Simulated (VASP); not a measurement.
# La3AlN (Pm-3m) in VASP: notebook

Aim: see how the results for La3AlN move with the level of theory and the settings. Levels: PBEsol, LDA. Tasks: phonons.

All numbers are computed with VASP 6.6.1; they aren't measurements. Logs are shortened: lines on timing, memory, paths and dates and some standing lists are left out, and cuts for length are marked.

## Step 1: The structure

The structure is cubic, space group Pm-3m (No. 221). Conventional cell: a = 5.098 Å, b = 5.098 Å, c = 5.098 Å, α = 90.00°, β = 90.00°, γ = 90.00°. La (site symmetry 4/mmm) is surrounded by 2 N at 2.55 Å. Al (site symmetry m-3m) is surrounded by 12 La at 3.60 Å. Around N (site symmetry m-3m) lie 6 La at 2.55 Å.

The cell comes from a database or a generator and needn't be the stable form of this composition.

## Step 2: Phonons, PBEsol

File POSCAR:

```
La3AlN
1.0
    5.0975180767      0.0000000000      0.0000000000
    0.0000000000      5.0975180767      0.0000000000
    0.0000000000      0.0000000000      5.0975180767
La Al N
3 1 1
Direct
    0.5000000000      0.0000000000      0.5000000000
    0.0000000000      0.5000000000      0.5000000000
    0.5000000000      0.5000000000      0.0000000000
    0.0000000000      0.0000000000      0.0000000000
    0.5000000000      0.5000000000      0.5000000000
```

File INCAR.step1:

```
SYSTEM = La3AlN
ALGO     = Normal         ! electronic algorithm
EDIFF    = 1E-8           ! SCF threshold, eV
EDIFFG   = -0.002         ! ionic threshold
ENCUT    = 600            ! plane-wave cutoff, eV
GGA      = PS             ! functional
IBRION   = 2              ! ionic algorithm
ISIF     = 3              ! what is computed and relaxed
ISMEAR   = 0              ! smearing method
KPAR     = 4            
LASPH    = .True.         ! aspherical terms in the spheres
LCHARG   = .False.        ! write CHGCAR
LREAL    = .False.        ! projectors in reciprocal space
LWAVE    = .False.        ! write WAVECAR
NELM     = 100            ! most SCF steps
NSW      = 40             ! ionic steps
PREC     = Accurate       ! precision mode
SIGMA    = 0.02           ! smearing width, eV
```

File INCAR.step2:

```
SYSTEM = La3AlN
ALGO     = Normal         ! electronic algorithm
EDIFF    = 1E-8           ! SCF threshold, eV
ENCUT    = 600            ! plane-wave cutoff, eV
GGA      = PS             ! functional
IBRION   = 8              ! ionic algorithm
ISIF     = 2              ! what is computed and relaxed
ISMEAR   = 0              ! smearing method
KPAR     = 4            
LASPH    = .True.         ! aspherical terms in the spheres
LCHARG   = .False.        ! write CHGCAR
LEPSILON = .True.         ! dielectric tensor by DFPT
LREAL    = .False.        ! projectors in reciprocal space
LWAVE    = .False.        ! write WAVECAR
NELM     = 100            ! most SCF steps
NSW      = 1              ! ionic steps
PREC     = Accurate       ! precision mode
SIGMA    = 0.02           ! smearing width, eV
```

File KPOINTS:

```
k-points
0
Gamma
  6 6 6
  0 0 0
```

Potentials or basis: VASP PAW PBE potentials, release 64 (La, Al, N).

The run is started by

```
$ cat potpaw_PBE.64/La/POTCAR potpaw_PBE.64/Al/POTCAR potpaw_PBE.64/N/POTCAR > POTCAR
$ cp INCAR.step1 INCAR
$ mpirun -np 4 vasp_std > vasp.out
$ cp CONTCAR POSCAR
$ cp INCAR.step2 INCAR
$ mpirun -np 4 vasp_std > vasp.out
```

OUTCAR:

```text
SYSTEM = La3AlN
   EDIFF = 1E-8
   ENCUT = 600
   GGA = PS
   IBRION = 8
   ISIF = 2
   ISMEAR = 0
   LASPH = .True.
   LEPSILON = .True.
   LREAL = .False.
   NELM = 100
   NSW = 1
   PREC = Accurate

 ion  position               nearest neighbor table
   1  0.500  0.000  0.500-   5 2.51   5 2.51   2 3.56   3 3.56   2 3.56   3 3.56   3 3.56   3 3.56
                             2 3.56   2 3.56
   2  0.000  0.500  0.500-   5 2.51   5 2.51   1 3.56   3 3.56   1 3.56   1 3.56   3 3.56   3 3.56
                             3 3.56   1 3.56
   3  0.500  0.500  0.000-   5 2.51   5 2.51   1 3.56   1 3.56   2 3.56   2 3.56   1 3.56   1 3.56
                             2 3.56   2 3.56
   4  0.000  0.000  0.000-
   5  0.500  0.500  0.500-   1 2.51   2 2.51   3 2.51   3 2.51   1 2.51   2 2.51

  LATTYP: Found a simple cubic cell.
 ALAT       =     5.0279325662

  Lattice vectors:

 A1 = (   5.0279325662,   0.0000000000,   0.0000000000)
 A2 = (   0.0000000000,   5.0279325662,   0.0000000000)
 A3 = (   0.0000000000,   0.0000000000,   5.0279325662)

Analysis of symmetry for initial positions (statically):
=====================================================================
 Subroutine PRICEL returns:
 Original cell was already a primitive cell.

 Routine SETGRP: Setting up the symmetry group for a
 simple cubic supercell.

 Subroutine GETGRP returns: Found 48 space group operations
 (whereof 48 operations were pure point group operations)
 out of a pool of 48 trial point group operations.

The static configuration has the point symmetry O_h .

Analysis of symmetry for dynamics (positions and initial velocities):
=====================================================================
 Subroutine PRICEL returns:
 Original cell was already a primitive cell.

 Routine SETGRP: Setting up the symmetry group for a
 simple cubic supercell.

 Subroutine GETGRP returns: Found 48 space group operations
 (whereof 48 operations were pure point group operations)
 out of a pool of 48 trial point group operations.

The dynamic configuration has the point symmetry O_h .

 Subroutine INISYM returns: Found 48 space group operations
 (whereof 48 operations are pure point group operations),
 and found     1 'primitive' translations

----------------------------------------------------------------------------------------

                                     Primitive cell

  volume of cell :     127.1067

  direct lattice vectors                    reciprocal lattice vectors
     5.027932566  0.000000000  0.000000000     0.198888905  0.000000000  0.000000000
     0.000000000  5.027932566  0.000000000     0.000000000  0.198888905  0.000000000
     0.000000000  0.000000000  5.027932566     0.000000000  0.000000000  0.198888905

  length of vectors
     5.027932566  5.027932566  5.027932566     0.198888905  0.198888905  0.198888905
[... 752 lines left out ...]

------------------------ aborting loop because EDIFF is reached ----------------------------------------

 INTERNAL STRAIN TENSOR  FOR ION    5  DIRECTION 1   (eV/Angst):
 -----------------------------------------------------------------------------
    -0.03787 -0.00000  0.00000
     0.00000  0.03803 -0.00000
    -0.00000 -0.00000  0.03803

 MACROSCOPIC STATIC DIELECTRIC TENSOR (including local field effects in DFT)
 ------------------------------------------------------
         873.277296    -0.000000     0.000000
          -0.000000   873.277296     0.000000
          -0.000000    -0.000000   873.277296
 ------------------------------------------------------

 PIEZOELECTRIC TENSOR (including local field effects)  for field in x, y, z        (e  Angst)
          XX          YY          ZZ          XY          YZ          ZX
  --------------------------------------------------------------------------------
  x     0.00000     0.00000     0.00000     0.00000     0.00000     0.00000
  y     0.00000     0.00000     0.00000     0.00000     0.00000     0.00000
  z     0.00000     0.00000     0.00000     0.00000     0.00000     0.00000

 PIEZOELECTRIC TENSOR (including local field effects)  for field in x, y, z        (C/m^2)
          XX          YY          ZZ          XY          YZ          ZX
  --------------------------------------------------------------------------------
  x     0.00000     0.00000     0.00000     0.00000     0.00000     0.00000
  y     0.00000     0.00000     0.00000     0.00000     0.00000     0.00000
  z     0.00000     0.00000     0.00000     0.00000     0.00000     0.00000

 BORN EFFECTIVE CHARGES (including local field effects) (in |e|, cummulative output)
 ---------------------------------------------------------------------------------
 ion    1
    1    -0.39987     0.00000     0.00000
    2     0.00000    -0.48060     0.00000
    3     0.00000     0.00000    -0.39987
 ion    2
    1    -0.48060     0.00000    -0.00000
    2    -0.00000    -0.39987     0.00000
    3    -0.00000     0.00000    -0.39987
 ion    3
    1    -0.39987    -0.00000     0.00000
    2    -0.00000    -0.39987     0.00000
    3    -0.00000    -0.00000    -0.48060
 ion    4
    1    -0.22766     0.00000    -0.00000
    2     0.00000    -0.22766    -0.00000
    3     0.00000     0.00000    -0.22766
 ion    5
    1     1.50799     0.00000     0.00000
    2     0.00000     1.50799    -0.00000
    3     0.00000     0.00000     1.50799

 INTERNAL STRAIN TENSOR FOR ION    5 for displacements in x,y,z  (eV/Angst):
          X           Y           Z          XY          YZ          ZX
  --------------------------------------------------------------------------------
  x     0.00000     0.00000     0.00000     0.00000     0.00000     0.00000
  y     0.00000     0.00000     0.00000     0.00000     0.00000     0.00000
  z     0.00000     0.00000     0.00000     0.00000     0.00000     0.00000

 SECOND DERIVATIVES (NOT SYMMETRIZED)
 ------------------------------------
               1X          1Y          1Z          2X          2Y          2Z          3X          3Y          3Z          4X          4Y          4Z          5X          5Y          5Z
  1X    -3.454620    0.000000    0.000000    2.381561    0.000000    0.000000   -0.720280    0.000000    0.000000    0.595198    0.000000    0.000000    1.198141    0.000000    0.000000
  1Y    -0.000000   -8.085641    0.000000   -0.000000    2.421274   -0.000000    0.000000    2.421274    0.000000   -0.000000    0.644335    0.000000    0.000000    2.598758    0.000000
  1Z     0.000000    0.000000   -3.454620    0.000000    0.000000   -0.720280    0.000000    0.000000    2.381561    0.000000    0.000000    0.595198    0.000000    0.000000    1.198141
  2X     2.421274   -0.000000   -0.000000   -8.085641   -0.000000    0.000000    2.421274    0.000000    0.000000    0.644335   -0.000000    0.000000    2.598758    0.000000    0.000000
  2Y     0.000000    2.381561    0.000000    0.000000   -3.454620    0.000000    0.000000   -0.720280    0.000000    0.000000    0.595198    0.000000    0.000000    1.198141    0.000000
  2Z     0.000000    0.000000   -0.720280    0.000000    0.000000   -3.454620    0.000000    0.000000    2.381561    0.000000    0.000000    0.595198    0.000000    0.000000    1.198141
  3X    -0.720280    0.000000    0.000000    2.381561    0.000000    0.000000   -3.454620    0.000000    0.000000    0.595198    0.000000    0.000000    1.198141    0.000000    0.000000
  3Y     0.000000    2.381561    0.000000    0.000000   -0.720280    0.000000    0.000000   -3.454620    0.000000    0.000000    0.595198    0.000000    0.000000    1.198141    0.000000
  3Z     0.000000   -0.000000    2.421274    0.000000   -0.000000    2.421274    0.000000    0.000000   -8.085641    0.000000   -0.000000    0.644335    0.000000    0.000000    2.598758
  4X     0.589195   -0.000000   -0.000000    0.584825   -0.000000    0.000000    0.589195   -0.000000   -0.000000   -2.051432   -0.000000    0.000000    0.288218    0.000000   -0.000000
  4Y    -0.000000    0.584825    0.000000   -0.000000    0.589195   -0.000000   -0.000000    0.589195   -0.000000   -0.000000   -2.051432    0.000000    0.000000    0.288218   -0.000000
  4Z     0.000000    0.000000    0.589195    0.000000    0.000000    0.589195    0.000000   -0.000000    0.584825   -0.000000    0.000000   -2.051432    0.000000    0.000000    0.288218
  5X     1.194300    0.000000   -0.000000    2.634503    0.000000    0.000000    1.194300   -0.000000   -0.000000    0.287192   -0.000000    0.000000   -5.310295   -0.000000   -0.000000
  5Y     0.000000    2.634503   -0.000000    0.000000    1.194300   -0.000000    0.000000    1.194300   -0.000000   -0.000000    0.287192   -0.000000   -0.000000   -5.310295   -0.000000
  5Z    -0.000000   -0.000000    1.194300   -0.000000   -0.000000    1.194300    0.000000    0.000000    2.634503    0.000000    0.000000    0.287192   -0.000000   -0.000000   -5.310295

 Eigenvectors and eigenvalues of the dynamical matrix
 ----------------------------------------------------

   1 f  =    9.805783 THz    61.611550 2PiTHz  327.085706 cm-1    40.553441 meV
             X         Y         Z           dx          dy          dz
      2.513966  0.000000  2.513966    -0.007641   -0.164776   -0.000000
      0.000000  2.513966  2.513966    -0.019696   -0.063925   -0.000000
      2.513966  2.513966  0.000000    -0.007641   -0.063925   -0.000000
      0.000000  0.000000  0.000000    -0.004343   -0.036331    0.000000
      2.513966  2.513966  2.513966     0.116461    0.974305    0.000000
[... 105 lines left out ...]
  15 f/i=    0.022393 THz     0.140698 2PiTHz    0.746940 cm-1     0.092609 meV
             X         Y         Z           dx          dy          dz
      2.513966  0.000000  2.513966     0.055366   -0.085891    0.542043
      0.000000  2.513966  2.513966     0.054977   -0.086499    0.542043
      2.513966  2.513966  0.000000     0.055366   -0.086499    0.538237
      0.000000  0.000000  0.000000     0.024751   -0.038669    0.242318
      2.513966  2.513966  2.513966     0.017486   -0.027319    0.171192

--------------------------------------------------------------------------------------------------------

 MACROSCOPIC STATIC DIELECTRIC TENSOR IONIC CONTRIBUTION
 ------------------------------------------------------
           0.635202    -0.000000     0.000000
          -0.000000     0.635202    -0.000000
           0.000000    -0.000000     0.635202
 ------------------------------------------------------

 ELASTIC MODULI CONTR FROM IONIC RELAXATION (kBar)
 Direction    XX          YY          ZZ          XY          YZ          ZX
 --------------------------------------------------------------------------------
 XX           0.0000      0.0000      0.0000      0.0000      0.0000      0.0000
 YY           0.0000      0.0000      0.0000      0.0000      0.0000      0.0000
 ZZ           0.0000      0.0000      0.0000      0.0000      0.0000      0.0000
 XY           0.0000      0.0000      0.0000      0.0000      0.0000      0.0000
 YZ           0.0000      0.0000      0.0000      0.0000      0.0000      0.0000
 ZX           0.0000      0.0000      0.0000      0.0000      0.0000      0.0000
 --------------------------------------------------------------------------------

 PIEZOELECTRIC TENSOR IONIC CONTR  for field in x, y, z        (C/m^2)
          XX          YY          ZZ          XY          YZ          ZX
  --------------------------------------------------------------------------------
  x     0.00000     0.00000     0.00000     0.00000     0.00000     0.00000
  y     0.00000     0.00000     0.00000     0.00000     0.00000     0.00000
  z     0.00000     0.00000     0.00000     0.00000     0.00000     0.00000
```

It took 15 min on 4 MPI ranks of Intel Xeon 6975P-C (Granite Rapids), shared host; peak memory 0.81 GiB.

What came out:

- Relaxed volume: 25.42 Å³/atom
- Relaxed cell: a = 5.028 Å, b = 5.028 Å, c = 5.028 Å, α = 90.00°, β = 90.00°, γ = 90.00°
- Space group after relaxing (to 0.05 Å): Pm-3m (No. 221)
- Electronic dielectric tensor (diagonal): 873.28
- Born charges (mean of the diagonal): La -0.43; Al -0.23; N +1.51 e
- Highest phonon frequency at Γ, LO-TO splitting left out: 327 cm⁻¹

The path:
| step | energy change (eV) | largest force (eV/Å) | pressure (GPa) | volume (Å³) |
| --- | --- | --- | --- | --- |
| 1 | 0.0000 | 0.0000 | -2.77 | 132.46 |
| 2 | -0.0286 | 0.0000 | 1.92 | 123.86 |
| 3 | -0.0478 | 0.0000 | 0.00 | 127.11 |

Final structure:
```xyz
5
Lattice="5.0279 0.0000 0.0000 0.0000 5.0279 0.0000 0.0000 0.0000 5.0279" Properties=species:S:1:pos:R:3 pbc="T T T"
La    2.5140    0.0000    2.5140
La    0.0000    2.5140    2.5140
La    2.5140    2.5140    0.0000
Al    0.0000    0.0000    0.0000
N     2.5140    2.5140    2.5140
```

Phonon frequencies in cm⁻¹ (negative: imaginary):
| q point | frequencies |
| --- | --- |
| (0.000, 0.000, 0.000) | -1 -1 -1 73 73 73 137 137 137 148 148 148 327 327 327 |

Electronic dielectric tensor:
```
873.28   0.00   0.00
  0.00 873.28   0.00
  0.00   0.00 873.28
```

Born effective charge tensors (e):
atom 1, La
```
-0.40  0.00  0.00
 0.00 -0.48  0.00
 0.00  0.00 -0.40
```
atom 2, La
```
-0.48  0.00  0.00
 0.00 -0.40  0.00
 0.00  0.00 -0.40
```
atom 3, La
```
-0.40  0.00  0.00
 0.00 -0.40  0.00
 0.00  0.00 -0.48
```
atom 4, Al
```
-0.23  0.00  0.00
 0.00 -0.23  0.00
 0.00  0.00 -0.23
```
atom 5, N
```
1.51 0.00 0.00
0.00 1.51 0.00
0.00 0.00 1.51
```

Caveat: the PAW data sets were made with another functional, which shifts forces and pressure a little. Spin-orbit coupling is left out, which matters for the levels of La.

## Step 3: Phonons, LDA

POSCAR is that of step 2.

INCAR.step1: that of step 2 with these lines changed.

```diff
@@ -5,3 +5,2 @@
 ENCUT    = 600            ! plane-wave cutoff, eV
-GGA      = PS             ! functional
 IBRION   = 2              ! ionic algorithm
```

INCAR.step2: that of step 2 with these lines changed.

```diff
@@ -4,3 +4,2 @@
 ENCUT    = 600            ! plane-wave cutoff, eV
-GGA      = PS             ! functional
 IBRION   = 8              ! ionic algorithm
```

KPOINTS is that of step 2.

Potentials or basis: VASP PAW LDA potentials, release 64 (La, Al, N).

The run is started by

```
$ cat potpaw_LDA.64/La/POTCAR potpaw_LDA.64/Al/POTCAR potpaw_LDA.64/N/POTCAR > POTCAR
$ cp INCAR.step1 INCAR
$ mpirun -np 4 vasp_std > vasp.out
$ cp CONTCAR POSCAR
$ cp INCAR.step2 INCAR
$ mpirun -np 4 vasp_std > vasp.out
```

OUTCAR:

```text
SYSTEM = La3AlN
   EDIFF = 1E-8
   ENCUT = 600
   IBRION = 8
   ISIF = 2
   ISMEAR = 0
   LASPH = .True.
   LEPSILON = .True.
   LREAL = .False.
   NELM = 100
   NSW = 1
   PREC = Accurate

 ion  position               nearest neighbor table
   1  0.500  0.000  0.500-   5 2.49   5 2.49   2 3.53   3 3.53   2 3.53   3 3.53   3 3.53   3 3.53
                             2 3.53   2 3.53
[... 1010 lines left out ...]
      2.492578  0.000000  2.492578    -0.293085    0.178386   -0.431127
      0.000000  2.492578  2.492578    -0.292727    0.178604   -0.431127
      2.492578  2.492578  0.000000    -0.293085    0.178604   -0.430601
      0.000000  0.000000  0.000000    -0.129410    0.078862   -0.190363
      2.492578  2.492578  2.492578    -0.092930    0.056631   -0.136700

--------------------------------------------------------------------------------------------------------

 MACROSCOPIC STATIC DIELECTRIC TENSOR IONIC CONTRIBUTION
 ------------------------------------------------------
          48.997314     0.000000     0.000000
           0.000000    48.997314    -0.000000
           0.000000    -0.000000    48.997314
 ------------------------------------------------------

 ELASTIC MODULI CONTR FROM IONIC RELAXATION (kBar)
 Direction    XX          YY          ZZ          XY          YZ          ZX
 --------------------------------------------------------------------------------
 XX           0.0000      0.0000      0.0000      0.0000      0.0000      0.0000
 YY           0.0000      0.0000      0.0000      0.0000      0.0000      0.0000
 ZZ           0.0000      0.0000      0.0000      0.0000      0.0000      0.0000
 XY           0.0000      0.0000      0.0000      0.0000      0.0000      0.0000
 YZ           0.0000      0.0000      0.0000      0.0000      0.0000      0.0000
 ZX           0.0000      0.0000      0.0000      0.0000      0.0000      0.0000
 --------------------------------------------------------------------------------

 PIEZOELECTRIC TENSOR IONIC CONTR  for field in x, y, z        (C/m^2)
          XX          YY          ZZ          XY          YZ          ZX
  --------------------------------------------------------------------------------
  x     0.00000     0.00000     0.00000     0.00000     0.00000     0.00000
  y     0.00000     0.00000     0.00000     0.00000     0.00000     0.00000
  z     0.00000     0.00000     0.00000     0.00000     0.00000     0.00000
```

It took 16 min on 4 MPI ranks of Intel Xeon 6975P-C (Granite Rapids), shared host; peak memory 0.74 GiB.

What came out:

* Relaxed volume: 24.78 Å³/atom
* Relaxed cell: a = 4.985 Å, b = 4.985 Å, c = 4.985 Å, α = 90.00°, β = 90.00°, γ = 90.00°
* Space group after relaxing (to 0.05 Å): Pm-3m (No. 221)
* Electronic dielectric tensor (diagonal): 716.21
* Born charges (mean of the diagonal): La -5.17; Al +3.69; N +11.81 e
* Highest phonon frequency at Γ, LO-TO splitting left out: 338 cm⁻¹

The path:
| step | energy change (eV) | largest force (eV/Å) | pressure (GPa) | volume (Å³) |
| --- | --- | --- | --- | --- |
| 1 | 0.0000 | 0.0000 | -4.44 | 132.46 |
| 2 | -0.0724 | 0.0000 | 3.42 | 118.86 |
| 3 | -0.1241 | 0.0000 | -0.04 | 123.95 |
| 4 | -0.1241 | 0.0000 | 0.06 | 123.79 |
| 5 | -0.1241 | 0.0000 | -0.03 | 123.94 |
| 6 | -0.1241 | 0.0000 | 0.00 | 123.89 |

Final structure:
```
CELL_PARAMETERS angstrom
4.98516 0.00000 0.00000
0.00000 4.98516 0.00000
0.00000 0.00000 4.98516
ATOMIC_POSITIONS crystal
La 0.50000 0.00000 0.50000
La 0.00000 0.50000 0.50000
La 0.50000 0.50000 0.00000
Al 0.00000 0.00000 0.00000
N 0.50000 0.50000 0.50000
```

Phonon frequencies in cm⁻¹ (negative: imaginary):
```tsv
q point	frequencies
(0.000, 0.000, 0.000)	0 0 0 69 69 69 136 136 136 145 145 145 338 338 338
```

Electronic dielectric tensor:
```
716.21   0.00   0.00
  0.00 716.21   0.00
  0.00   0.00 716.21
```

Born effective charge tensors (e):
atom 1, La
```
-3.97  0.00  0.00
 0.00 -7.56  0.00
 0.00  0.00 -3.97
```
atom 2, La
```
-7.56  0.00  0.00
 0.00 -3.97  0.00
 0.00  0.00 -3.97
```
atom 3, La
```
-3.97  0.00  0.00
 0.00 -3.97  0.00
 0.00  0.00 -7.56
```
atom 4, Al
```
3.69 0.00 0.00
0.00 3.69 0.00
0.00 0.00 3.69
```
atom 5, N
```
11.81  0.00  0.00
 0.00 11.81  0.00
 0.00  0.00 11.81
```
